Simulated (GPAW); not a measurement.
Crystal: SiO2.

```
Si O
1.0
    -2.47729    2.47729    3.65567
     2.47729   -2.47729    3.65567
     2.47729    2.47729   -3.65567
Si O
2 4
Direct
  0.75000 0.25000 0.50000
  0.00000 0.00000 0.00000
  0.87500 0.02821 0.65321
  0.77821 0.12500 0.15321
  0.97179 0.62500 0.84679
  0.37500 0.22179 0.34679
```

The cell comes from a database or a generator and needn't be the stable form of this composition.

Base run:

```yaml
Program: GPAW 26.7.0
Functional: r2SCAN
Potentials_or_basis: GPAW PAW data sets (gpaw-data 1.2.1)
Cutoff: 800 eV
Basis: pw
k_mesh: 5 × 5 × 5
Occupations: fermi-dirac, width 0.05 eV
Spin: no spin polarisation
```

Its results: band gap on the k mesh 6.60 eV, direct; pressure 2.8 GPa; largest force 0.229 eV/Å.

The run is repeated on the same cell with these changes: functional from r2SCAN to LDA; potentials or basis from GPAW PAW data sets (gpaw-data 1.2.1) to the program's PAW data sets (release 1.2.1) made for this functional. What comes out?

Band gap on the k mesh 5.73 eV, direct; pressure 1.7 GPa; largest force 0.164 eV/Å.

Caveats: the PAW data sets were made with another functional, which shifts forces and pressure a little (some runs).

Not every run made on this cell is shown here.

Wall-clock times with 6 atoms in the input: LDA band structure, 3.1 min on one thread of Arm Neoverse V2; r2SCAN band structure, 11 min on one thread of Intel Xeon Platinum 8375C (Ice Lake). Each time covers all that its run computed. The hosts were shared with other jobs.
